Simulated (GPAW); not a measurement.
Here is a GPAW 26.7.0 calculation.

Contents of run.py:

```python
from ase import Atoms
from ase.dft.bandgap import bandgap
from ase.io import write
from ase.units import GPa
from gpaw import GPAW, PW

atoms = Atoms(['Sc', 'S'],
              cell=[[0.0, 2.583, 2.583],
                    [2.583, 0.0, 2.583],
                    [2.583, 2.583, 0.0]],
              scaled_positions=[[0.5, 0.5, 0.5],
                                [0.0, 0.0, 0.0]],
              pbc=True)

calc = GPAW(mode=PW(600),
            xc='revPBE',
            kpts={'size': (9, 9, 9), 'gamma': True},
            occupations={'name': 'fermi-dirac', 'width': 0.05},
            nbands=19,
            convergence={'density': 1e-05, 'energy': 1e-05},
            maxiter=150,
            txt='gpaw.txt')
atoms.calc = calc
energy = atoms.get_potential_energy()
forces = atoms.get_forces()
stress = atoms.get_stress()
calc.write('gs.gpw')
write('result.traj', atoms)
print(f'Energy: {energy:.6f} eV')
print('Forces (eV/A):')
print(forces.round(4))
print('Stress (GPa):', (stress / GPa).round(3))
print('Fermi level:', round(calc.get_fermi_level(), 4), 'eV')
print(f'Gap: {bandgap(calc)[0]:.4f} eV, direct: {bandgap(calc, direct=True)[0]:.4f} eV')

path = atoms.cell.bandpath('GXWKGLUWLK,UX', npoints=60, eps=1e-4)
bs_calc = calc.fixed_density(kpts=path, symmetry='off', nbands=29,
                             convergence={'bands': 'CBM+6.0', 'eigenstates': 1e-6}, txt='bands.txt')
bs = bs_calc.band_structure()
bs.write('bs.json')
print(f'Gap on the path: {bandgap(bs_calc)[0]:.4f} eV')
```

Potentials or basis: the program's PAW data sets (release 1.2.1) made for this functional, pw.

Launch:

```bash
$ OMP_NUM_THREADS=1 python run.py
```

(1) What does it give for the band gap along the path?

(2) Predict the pressure.

## Answers

(1) none (metal or under the smearing width).

(2) 5.0 GPa.

Time and hardware: the revPBE band structure behind this (2 atoms in its input) took 43 s on one thread of Arm Neoverse V1. The host was shared with other jobs.
